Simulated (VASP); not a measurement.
FeSb2S4 (Berthierite):

```
CELL_PARAMETERS angstrom
11.40100 0.00000 0.00000
0.00000 3.75800 0.00000
0.00000 0.00000 14.14800
ATOMIC_POSITIONS crystal
Fe 0.31661 0.25000 0.66516
Fe 0.68339 0.75000 0.33484
Fe 0.81661 0.25000 0.83484
Fe 0.18339 0.75000 0.16516
Sb 0.14457 0.25000 0.93705
Sb 0.85543 0.75000 0.06295
Sb 0.64457 0.25000 0.56295
Sb 0.35543 0.75000 0.43705
Sb 0.03876 0.75000 0.61449
Sb 0.96124 0.25000 0.38551
Sb 0.53876 0.75000 0.88551
Sb 0.46124 0.25000 0.11449
S 0.19550 0.75000 0.72980
S 0.80450 0.25000 0.27020
S 0.69550 0.75000 0.77020
S 0.30450 0.25000 0.22980
S 0.42200 0.25000 0.81580
S 0.57800 0.75000 0.18420
S 0.92200 0.25000 0.68420
S 0.07800 0.75000 0.31580
S 0.22360 0.25000 0.50550
S 0.77640 0.75000 0.49450
S 0.72360 0.25000 0.99450
S 0.27640 0.75000 0.00550
S 0.45060 0.75000 0.59540
S 0.54940 0.25000 0.40460
S 0.95060 0.75000 0.90460
S 0.04940 0.25000 0.09540
```

Base run:

```yaml
Program: VASP 6.6.1
Functional: PBEsol
Potentials_or_basis: VASP PAW PBE potentials, release 64 (Fe, Sb, S)
Cutoff: 520 eV
k_mesh: 2 × 6 × 2
Occupations: fermi-dirac, width 0.02 eV
Spin: collinear spin, ferromagnetic start
Starting_moments: "[4.0, 4.0, 4.0, 4.0, 0.0, 0.0, 0.0, 0.0, 0.0, 0.0, 0.0, 0.0, 0.0, 0.0, 0.0, 0.0, 0.0, 0.0, 0.0, 0.0, 0.0, 0.0, 0.0, 0.0, 0.0, 0.0, 0.0, 0.0] μB"
Hubbard_terms: Fe d U = 2 eV
```

Its results: band gap on the k mesh 0.52 eV, indirect (least direct gap 0.57 eV); pressure -0.9 GPa; net moment 16.00 μB per cell; site moments Fe +3.47; Sb +0.02, +0.01; S +0.08, +0.03, +0.05, +0.06 μB; largest force 0.472 eV/Å.

Task: The run is repeated on the same cell with these changes: hubbard terms from Fe d U = 2 eV to Fe d U = 6 eV. What comes out?

Result: Band gap on the k mesh 1.04 eV, indirect (least direct gap 1.17 eV); pressure 0.2 GPa; net moment 16.00 μB per cell; site moments Fe +3.72; Sb +0.01; S +0.03, +0.01, +0.02 μB; largest force 0.327 eV/Å.

Caveats: the PAW data sets were made with another functional, which shifts forces and pressure a little; spin-orbit coupling is left out, which moves the levels of the heavy elements; only a ferromagnetic start was run, and an antiferromagnetic order may lie lower in energy.

A k mesh can miss the band edges.

Timing: of two timed runs behind this (inputs of 28 atoms), the shorter needed 64 min of wall time and the longer 73 min, on one MPI rank of AMD EPYC 9R45 (Zen 5). Launch command: `mpirun -np 1 vasp_std > vasp.out`. The hosts were shared with other jobs, which can slow a run.
